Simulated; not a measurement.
LaAg across functionals

```
CELL_PARAMETERS angstrom
3.76000 0.00000 0.00000
0.00000 3.76000 0.00000
0.00000 0.00000 3.76000
ATOMIC_POSITIONS crystal
La 0.50000 0.50000 0.50000
Ag 0.00000 0.00000 0.00000
```

Atoms are numbered in the order listed.

The cell is COD entry 9008798, as deposited and not checked against the literature; nothing was relaxed.

Spin–orbit coupling is left out, though it moves levels of the heavy atoms by tenths of an eV or more.

One fixed cell is solved with several functionals by full-potential LAPW, scalar-relativistically. A positive pressure means that the functional wants a larger cell.

Numerical set-up: a Γ-centred 9×9×9 k mesh, Fermi–Dirac smearing of 0.08 eV, basis error target 0.25 meV/atom, no spin polarisation.

| setting | P (GPa) | lowest level at Γ above −25 eV, from the valence-band top or, without a gap, the Fermi level (eV) |
| --- | --- | --- |
| PBE | 3.26 | -16.41 |
| LDA | -2.47 | -16.33 |
| PBEsol | -0.28 | -16.33 |
| r²SCAN | 2.71 | -17.26 |

Time and hardware: 4 timed runs behind this (inputs of 2 atoms) took 25 to 33 s of wall time each, on one thread (processor not recorded). The program was a development build.
